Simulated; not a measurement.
Input and command of a calculation (plane waves; scalar-relativistic PAW potentials unless the input names others):

```yaml
crystal:
  lattice:
    - [8.323797, -0.017399, -0.049577]
    - [-0.017399, 8.147874, 0.036224]
    - [-0.049577, 0.036224, 8.242302]
  atoms:
    - { symbol: In, position: [0.0696886844, 0.8164460072, 0.643844098] }
    - { symbol: In, position: [0.2143495291, 0.2847150375, 0.2497164133] }
    - { symbol: In, position: [0.7139495617, 0.4719869408, 0.3908570029] }
    - { symbol: In, position: [0.4741820077, 0.7057433652, 0.3340440332] }
    - { symbol: In, position: [0.7672363989, 0.0928405533, 0.2337187316] }
    - { symbol: In, position: [0.3012626712, 0.8820167846, 0.0644149217] }
    - { symbol: P, position: [0.4931089795, 0.1750892017, 0.9661525698] }
    - { symbol: P, position: [0.4344404649, 0.1964573012, 0.4368677415] }
    - { symbol: P, position: [0.9615802526, 0.5808035541, 0.18441011] }
    - { symbol: P, position: [0.2479835042, 0.2111575428, 0.8903281112] }
    - { symbol: P, position: [0.8141021604, 0.090289673, 0.8979163267] }
    - { symbol: P, position: [0.1921619231, 0.5688111328, 0.3511718186] }
    - { symbol: P, position: [0.0609179499, 0.0122079626, 0.3702743841] }
    - { symbol: P, position: [0.0713300177, 0.9993816622, 0.890522257] }
    - { symbol: P, position: [0.4592746577, 0.9402170222, 0.7465224242] }
    - { symbol: P, position: [0.5887506641, 0.4287233207, 0.0665040698] }
    - { symbol: P, position: [0.180425721, 0.4279475694, 0.5921712801] }
    - { symbol: P, position: [0.89418326, 0.5092082878, 0.7004977196] }
    - { symbol: P, position: [0.6388035995, 0.0809030386, 0.5952104335] }
    - { symbol: P, position: [0.3021773892, 0.6517277263, 0.8086676718] }
    - { symbol: P, position: [0.7284754538, 0.5850873509, 0.8962921374] }
    - { symbol: P, position: [0.4478495166, 0.4135540999, 0.5811037716] }
    - { symbol: P, position: [0.6756487991, 0.8422081701, 0.9272273067] }
    - { symbol: P, position: [0.0936714539, 0.5220768202, 0.8743779083] }
basis:
  ecutwfc: 420
kpoints:
  mp_grid: { grid: [3, 3, 3] }
hamiltonian:
  xc: pbe
  pseudopotentials: { kind: nc }
scf:
  occupations: { method: fermi_dirac, width: 0.1491 }
  max_iter: 60
output:
  forces: true
  eigenvalues: true
  stress: true
magnetization:
  spin_polarized: true
  spin_orbit: true
```

```bash
dft run input.yaml --threads 2 --pin off --max-ram 5120MiB --backend cpu --events-out ev --progress --plain --runs-dir out
```

What is wrong with this input?

The program refuses it, because of spin-orbit coupling on scalar files and without noncollinear: true (magnetization: not typed → {"spin_polarized": true, "spin_orbit": true}; hamiltonian.pseudopotentials: not typed → {"kind": "nc"}). Without those keys it is accepted.

Abridged log:
```
Error: 2 input errors — fix all and re-run
  1. inconsistent input (magnetization.spin_orbit, magnetization.noncollinear): true requires noncollinear: true — spin–orbit coupling acts on 2-spinor wavefunctions; set both flags
  2. inconsistent input (magnetization.spin_orbit, hamiltonian.pseudopotentials.kind): true requires a fully-relativistic hamiltonian.pseudopotentials.kind (nc_fr or paw_fr), or kind: all_electron without datasets and paw, which then solves Dirac's equation on LAPW. paw_fr resolves this project's PAW files (source: dft) by j as it reads them
```